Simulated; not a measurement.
# Defects and dopants in GaN

Calculated with a plane-wave PAW code (scalar-relativistic, PAW set soft_2), not measured. The host crystal, relaxed (Kohn–Sham gap 1.71 eV):

```xyz
4
Lattice="3.2184 0.0000 0.0000 -1.6092 2.7872 0.0000 0.0000 0.0000 5.2431" Properties=species:S:1:pos:R:3 pbc="T T T"
Ga    1.6092    0.9291    2.6170
Ga    0.0000    1.8581    5.2386
N     1.6092    0.9291    4.5923
N     0.0000    1.8581    1.9707
```

Atoms are relaxed in small periodic supercells at the host's cell. Formation energies are those of the neutral defect, with atoms from and to the elements' standard states and no corrections; they are left out where an element with a U changes, an open 4f shell is known to end too high at times, atoms moved far or the cell holds a carrier in a band. Distances are those to the atoms of the nearest element, out to 1.25 times the shortest (mean and range); atoms of other elements can lie among them. They are left out where the atom moved off its site or the cell is too small to hold the shell. Moments under 0.05 μB aren't shown.

```
         defect  method  host atoms  formation energy (eV)  moment on the added atom (μB)  nearest element, host → defect (Å)  notes
Gd on a Ga site     PBE          36                  -0.49                           6.73     4 N: 1.97 → 2.20 (2.20 to 2.22)  a b d
Lu on a Ga site     PBE          36                  -1.26                              –     4 N: 1.97 → 2.14 (2.14 to 2.16)      b
Hg on a Ga site     PBE          36                      –                           0.07     4 N: 1.97 → 2.22 (2.19 to 2.23)    b e
Pb on a Ga site     PBE          36                      –                           0.09     4 N: 1.97 → 2.25 (2.24 to 2.28)    b e
Bi on a Ga site     PBE          36                   4.62                              –     4 N: 1.97 → 2.28 (2.26 to 2.34)      b
      N vacancy     PBE          36                      –                              –    4 Ga: 1.97 → 1.91 (1.91 to 1.93)    c e
     Ga vacancy     PBE          36                   6.96                              –     4 N: 1.97 → 2.18 (2.17 to 2.19)      c
```

Notes: a, Gd without a U keeps its half-filled shell, but its 4f levels lie too near the Fermi level; b, atoms kept the symmetry of the start, so a distorted state could lie lower; c, one start alone; d, open f or d shells may hold a state above the lowest; e, the neutral cell holds a carrier in a band of the host.

Among the PBE rows the formation energy rises in the order Lu on a Ga site (-1.26), Gd on a Ga site (-0.49), Bi on a Ga site (4.62), Ga vacancy (6.96).

Caveats: small cells.

Timing: 32 of the runs behind this needed 1.5 s to 3 min of wall time each (median 16 s), on 8 threads of Arm Neoverse V1 or Arm Neoverse V2. Of these: PBE single point (5 runs, 36 atoms), 3.7 to 6.2 s each; PBE cell relaxation (5 runs, 4 atoms), 4.4 to 6.3 s each; PBE phonon run (4 runs), 13 to 19 s each; PBE relaxation (13 runs, 35 to 36 atoms), 22 s to 3 min each. Launch command: `dft run input.yaml --threads 8 --pin off --max-ram 16384MiB --backend cpu --events-out ev --progress --plain --runs-dir out`. The times give a sense of scale, and aren't a controlled comparison. The machines were shared, so the times are rough. The program was a development build.
